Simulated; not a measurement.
Sensitivity of the gradients in YVO4 to the input

This input was run with an electronic-structure code:

```yaml
crystal:
  lattice:
    - [-3.563, 3.563, 3.0895]
    - [3.563, -3.563, 3.0895]
    - [3.563, 3.563, -3.0895]
  atoms:
    - { symbol: "Y", position: [0.0, 0.0, 0.0] }
    - { symbol: "Y", position: [0.75, 0.25, 0.5] }
    - { symbol: V, position: [0.5, 0.5, 0.0] }
    - { symbol: V, position: [0.25, 0.75, 0.5] }
    - { symbol: O, position: [0.5104521678, 0.3249942183, 0.1854579495] }
    - { symbol: O, position: [0.2395478322, 0.9250057817, 0.3145420505] }
    - { symbol: O, position: [0.1395362687, 0.3249942183, 0.8145420505] }
    - { symbol: O, position: [0.6104637313, 0.9250057817, 0.6854579495] }
    - { symbol: O, position: [0.0749942183, 0.7604521678, 0.6854579495] }
    - { symbol: O, position: [0.6750057817, 0.4895478322, 0.8145420505] }
    - { symbol: O, position: [0.0749942183, 0.3895362687, 0.3145420505] }
    - { symbol: O, position: [0.6750057817, 0.8604637313, 0.1854579495] }
kpoints:
  mp_grid: { grid: [5, 5, 5] }
scf:
  occupations: { method: fermi_dirac, width: 0.02 }
  lower_state_search: light
hamiltonian:
  xc: pbe
  pseudopotentials: { kind: paw, frozen_core: stored }
  hubbard: { sites: [{ species: V, l: d, u_eff: 5.0 }], double_counting: fll }
output:
  forces: true
  stress: true
  populations: true
  efg: { quadrupole_moments_barn: { V: -0.052, O: -0.02558 } }
```

It converged. Of its output the block on the nuclei alone is shown, without the SCF iterations, energies, forces and stress (one atom of each set):

```
--- PAW observables at the nuclei: V_zz in 10²¹ V/m², potentials from the cell's mean, atoms counted from 1 ---
  atom   1  Y  V_zz =    +3.785347   η = 0.0000   by run symmetry: allowed
            electrostatic potential = -5714.031696 V   contact ρ = none
  atom   3  V  V_zz =    -3.808543   η = 0.0000   by run symmetry: allowed   C_q = +4.7887 MHz
            electrostatic potential = -2687.925056 V   contact ρ = none
  atom   5  O  V_zz =    +2.273258   η = 0.8551   by run symmetry: allowed   C_q = -1.4061 MHz
            electrostatic potential = -623.409109 V   contact ρ = none
```

Task: Can these gradients be trusted, and how do they compare with a run on standard settings?

Result: As results of these settings, within the limits told below. Against the standard input the change is `hamiltonian.hubbard`: not typed → {sites: [{species: V, l: d, u_eff: 5.0}], double_counting: fll}; `scf.lower_state_search`: not typed → light. A site carries the number of its first atom; V_zz in 10²¹ V/m².

```
site  atom  V_zz standard  η standard  V_zz here  η here
   Y     1           3.79        0.00       3.79    0.00
   V     3          -3.60        0.00      -3.81    0.00
   O     5          -1.83        0.86       2.27    0.86
```

The largest change of V_zz along a kept axis is on V, from -3.60 to -3.81. The whole tensor moves most on O, by 0.60 along its most changed direction. In per cent, |V_zz| changes by 0 on Y, +6 on V (all sites that start above 0.5, bar those whose gradient vanishes or changes sign or whose main axis turns by over 40°). On O the largest principal value lies along another axis in the second run, so the two V_zz can't be compared directly.

On the reference run: At this cell the PBE pressure is 6 GPa, so with PBE the cell would grow if it were relaxed. Without spin–orbit coupling (the program notes it for Y) the gradients can shift by some per cent, and by up to a factor of two, as the program warns. The database positions were far from equilibrium, so the relaxed structure may not be the compound's real one.

Of two timed runs behind this (inputs of 12 atoms), the shorter needed 12 s of wall time and the longer 31 s, on one thread of Intel Xeon Platinum 8488C (Sapphire Rapids). Launch command: `dft run input.yaml --threads 1 --pin off --max-ram 3072MiB --backend cpu --events-out ev --progress --plain --runs-dir out`. The hosts were shared with other jobs. The program was a development build.
